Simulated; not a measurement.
The system is VRu.

```
Ru V
1.0
     2.99000    0.00000    0.00000
     0.00000    2.99000    0.00000
     0.00000    0.00000    2.99000
Ru V
1 1
Direct
  0.00000 0.00000 0.00000
  0.50000 0.50000 0.50000
```

A run of the program on this cell left the log below. Logs are shortened: lines on timing, memory, paths and dates and some standing lists are left out, and cuts for length are marked.

```text
Warning: output.stress: scf.convergence.dr2_threshold = 1e-7 eV (the SCF's general default) is looser than the 2e-10 eV advised for a printed stress (1e-10 eV for each atom of the cell: 2). What an SCF threshold leaves in a stress goes as its square root, and in the free energy as the threshold itself, and one threshold admits the most on a small cell: of the crystals measured, under no hybrid functional and no lock of the moments, on runs that ended without the residual-converged pass, on stresses that held no estimate of that error, the worst erred by over 100 MPa in a component at 1e-7 eV an atom and by under 5 at 1e-10. Set scf.convergence.dr2_threshold to 2e-10 eV or tighter. The threshold is an SCF's pass mark: one that does not reach it within its budget of iterations ends unconverged, or closes short of it on a stop that the run arms, and scf.convergence.dr2_threshold's page says what that costs each kind of run
Warning: RAYON_NUM_THREADS=2 ignored (pool sized by the plan → 2); use --threads N
Engine: dft, aarch64-unknown-linux-gnu
Pseudopotentials: kind: paw
Pseudopotential: Ru, paw, valence charge 16, recommended cutoff 420 eV (normal), Ru.paw
Pseudopotential: V, paw, valence charge 13, recommended cutoff 420 eV (normal), V.paw
Functional definition: PBE
  parameter kappa = 0.804
  parameter beta = 0.06672455060314922
  exchange = pbe_x(kappa = kappa, mu = beta*pi^2/3)
  correlation = pbe_c(beta = beta)
Crystal: 2 atoms, lattice volume = 26.731 Å³
Basis set: ecut = 420 eV, 485 PW (Γ), exchange–correlation on 40×40×40 points (8 copies of the dense FFT grid, shifted against one another)
Bands: 20, of which v1, the nominal top of the filled ones, is band 15 counted from 1 (14 counted from 0)
Symmetry: 48 space group operations
Space group: Pm-3m (ITA 221), of the structure as read, at distance tolerance 3.0e-5 Å
Magnetic group: BNS 221.92 (UNI 1594), of the structure as read, at distance tolerance 3.0e-5 Å
k-points: 35 of 512
Non-local potential: Ru, projectors of the file, l = 0: 3, l = 1: 2, l = 2: 2, l = 3: 1
Non-local potential: V, projectors of the file, l = 0: 3, l = 1: 2, l = 2: 3, l = 3: 1
PAW form: soft (Blöchl's): semilocal exchange-correlation on the pseudo side does not see the compensation charge
PAW one-centre angular grid: Ru, 590 points (default); XC on 64 Gauss nodes
PAW one-centre angular grid: V, 590 points (default); XC on 64 Gauss nodes
[... 18 lines left out ...]
  greatest PAW one-centre occupation: 1.000 electrons in one spin orbital (limit 2), on the V atom at site 1 (counted from 0), in its partial waves of l = 0
SCF converged after 12 iterations
Stability checked in part: among states of this total moment the steps that led to this state did not find it unstable. No probe was made; neither looks for a lower state of another moment (fixed_total_moment; see scf.lower_state_search)
Magnetization: 2.2000 μB (15.6000 up, 13.4000 down)
Absolute magnetization: 2.2000 μB (∫|ρ↑−ρ↓|, with the PAW one-centre terms)
Spin contamination: 0.0236 ħ² per cell (⟨S²⟩ above its minimum at these occupations)
Per-site moments (μB) at R_I (Å): [(0.40004996292441475, 1.068134082392632), (1.4260751209375135, 1.068134082392632)]
Free energy (F): -8790.805488 eV
Harris-Foulkes:  -8790.805488 eV  (|F-HF|=7.09e-10)
Internal energy: -8790.782204 eV  (E = F + TS)
E sigma→0 (E₀):  -8790.793846 eV
Entropy (-TS):   -0.023284 eV (-11.642 meV/atom)
Fermi energy:    20.463228 (↑ 21.274005, ↓ 19.652450) eV
--- Per-component energies (eV) ---
  E_band       = -193.769750
  E_kinetic    = 854.245662
  E_local      = -2161.554597  (includes V_loc(G=0)·N_el)
  E_nonlocal   = 299.792463
  E_hartree    = 820.490076
  E_xc         = -321.867959
  E_vxc        = -405.756458  (∫ρ·V_xc dr)
  E_paw        = -4574.926067  (= ΣΔE_a)
  E_vpaw       = -421.477401  (= ΣTr[D̂ρ^β])
  E_aug_tail   = 0.000097  (compensation charges beyond the density's cutoff)
  E_ewald      = -3706.961879
  E_smearing   = -0.023284  (= −TS)
  E_closure    = 0.000000  (closes the sum)
  Σ components = -8790.805488   (vs F -8790.805488, Δ=0.00e0)
--- Forces (eV/Å), atoms counted from 1 ---
  atom   1  Ru    -0.00000000    -0.00000000    -0.00000000
  atom   2  V      0.00000000    -0.00000000    -0.00000000
  max |Σ_I F_I| component: 6.15e-29 eV/Å
--- Stress (GPa, compression-positive) ---
       12.714662      -0.000000       0.000000
        0.000000      12.714662       0.000000
        0.000000       0.000000      12.714662
  P = ⅓ Tr σ = 12.7147 GPa (127.147 kbar)
--- Band table (eV; the first three rows and the last of 70) ---
  k-point 0 ↑: bands = ["-52.1644", "-44.0601", "-22.1268", "-22.1268", "-22.1268", "-17.8138", "-17.8138", "-17.8138", "12.7245", "15.0855", "15.0855", "18.7730", "18.7730", "18.7730", "21.4412", "21.4412", "23.0476", "23.0476", "23.0476", "30.0660"]
  k-point 1 ↑: bands = ["-52.1617", "-44.0586", "-22.1522", "-22.1209", "-22.1209", "-17.8448", "-17.8171", "-17.8171", "13.0589", "15.2521", "15.3316", "18.7374", "18.7374", "18.8976", "21.1490", "21.5487", "22.5200", "22.5200", "22.8666", "28.8924"]
  k-point 2 ↑: bands = ["-52.1554", "-44.0551", "-22.2133", "-22.1066", "-22.1066", "-17.9190", "-17.8252", "-17.8252", "13.9686", "15.7294", "15.9580", "18.6777", "18.6777", "19.2534", "20.3750", "21.4961", "21.4961", "21.8324", "22.3767", "26.5731"]
  k-point 34 ↓: bands = ["-51.8154", "-42.5650", "-21.9554", "-21.9554", "-21.9554", "-16.5602", "-16.5602", "-16.5602", "17.0270", "17.0270", "17.0270", "19.5782", "19.5782", "19.5782", "21.6966", "21.6966", "23.6887", "23.6887", "31.1305", "31.1305"]
```

Q: What input gives this log?

A: Single point with PBE, collinear spin, ferromagnetic start. The files as run (others can give the same):

input.yaml
```yaml
crystal:
  lattice:
    - [2.99, 0.0, 0.0]
    - [0.0, 2.99, 0.0]
    - [0.0, 0.0, 2.99]
  atoms:
    - { symbol: Ru, position: [0.0, 0.0, 0.0], spin: 0.7333333333 }
    - { symbol: V, position: [0.5, 0.5, 0.5], spin: 1.4666666667 }
hamiltonian:
  xc: pbe
  pseudopotentials: { kind: paw }
magnetization:
  spin_polarized: true
  initial_magnetization: 2.2
  spin_locking: { lock_magnetization: hard }
kpoints:
  mp_grid: { grid: [8, 8, 8] }
scf:
  occupations: { method: fermi_dirac, width: 0.05 }
  lower_state_search: "off"
output:
  forces: true
  stress: true
  eigenvalues: true
```

Potentials or basis: built-in PAW.
The run is started by
```bash
$ dft run input.yaml --threads 2 --pin off --max-ram 5632MiB --backend cpu --events-out ev --progress --plain --runs-dir out
```

Caveat: the total moment is fixed, so each spin has its own Fermi level; the thresholds are loose for stress.

Cost: the PBE single point behind this (2 atoms in its input) took 1.5 s (wall time) on 2 threads of Arm Neoverse V1, with a peak memory of 0.29 GiB. The host was shared with other jobs. The program was a development build.
